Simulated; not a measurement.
Crystal: AgO.

```
Ag O
1.0
     5.85170    0.00000    0.00000
     0.00000    3.46740    0.00000
    -1.66388    0.00000    5.22528
Ag O
4 4
Direct
  0.50000 0.50000 0.00000
  0.50000 0.00000 0.50000
  0.00000 0.50000 0.50000
  0.00000 0.00000 0.00000
  0.29490 0.15300 0.71870
  0.70510 0.65300 0.78130
  0.70510 0.84700 0.28130
  0.29490 0.34700 0.21870
```

| Property | Result |
| --- | --- |
| Program | unnamed code |
| Task | relaxation of cell and atoms |
| Functional | PBEsol |
| Potentials or basis | built-in PAW |
| Cutoff | 420 eV (not typed: the program's choice for these potentials) |
| k mesh | 5 × 8 × 5 |
| Occupations | fermi-dirac, width 0.05 eV |
| Spin | no spin polarisation |
| Hubbard terms | Ag d U = 3 eV |

At the start: volume 13.25 Å³/atom.

**Question.** Where does the relaxation end?

**Answer.** It ends after 11 steps and the volume is 13.37 Å³/atom (+0.9 %); space group P2_1/c (No. 14, to 0.05 Å).

Step by step:
| step | energy change (eV) | largest force (eV/Å) | volume (Å³) |
| --- | --- | --- | --- |
| 1 | 0.0000 | 0.2760 | 106.02 |
| 2 | -0.0078 | 0.1442 | 106.97 |
| 3 | -0.0124 | 0.0181 | 106.84 |
| 4 | -0.0129 | 0.0120 | 106.82 |
| 5 | -0.0137 | 0.0077 | 106.74 |
| 6 | -0.0136 | 0.0061 | 106.78 |
| 7 | -0.0171 | 0.0060 | 106.78 |
| 8 | -0.0171 | 0.0011 | 106.87 |
| 9 | -0.0176 | 0.0011 | 106.87 |
| 10 | -0.0174 | 0.0009 | 106.93 |
| 11 | -0.0177 | 0.0009 | 106.93 |

Final structure:
```yaml
crystal:
  lattice:
    - [5.75989, 0.00000, 0.01279]
    - [0.00000, 3.54139, 0.00000]
    - [-1.62636, 0.00000, 5.23840]
  atoms:
    - { symbol: Ag, position: [0.50000, 0.50000, 0.00000] }
    - { symbol: Ag, position: [0.50000, 0.00000, 0.50000] }
    - { symbol: Ag, position: [0.00000, 0.50000, 0.50000] }
    - { symbol: Ag, position: [0.00000, 0.00000, 0.00000] }
    - { symbol: O, position: [0.29220, 0.15639, 0.72530] }
    - { symbol: O, position: [0.70780, 0.65639, 0.77470] }
    - { symbol: O, position: [0.70780, 0.84361, 0.27470] }
    - { symbol: O, position: [0.29220, 0.34361, 0.22530] }
```

Caveat: the plane-wave basis is chosen anew once the cell has moved, so the energies of steps on either side of that aren't comparable; the pressure holds a Pulay correction of +0.5 GPa for the finite cutoff; the PAW data sets come from PBE, with cores solved anew for the run's functional, which leaves a small shift of forces and pressure.

Cost: the PBEsol+U cell relaxation behind this (8 atoms in its input) took 86 s of wall time on 4 threads of Arm Neoverse V1, with a peak memory of 0.83 GiB. Launch command: `dft run input.yaml --threads 4 --pin off --max-ram 11264MiB --backend cpu --events-out ev --progress --plain --runs-dir out`. The host was shared, and the program was a development build.
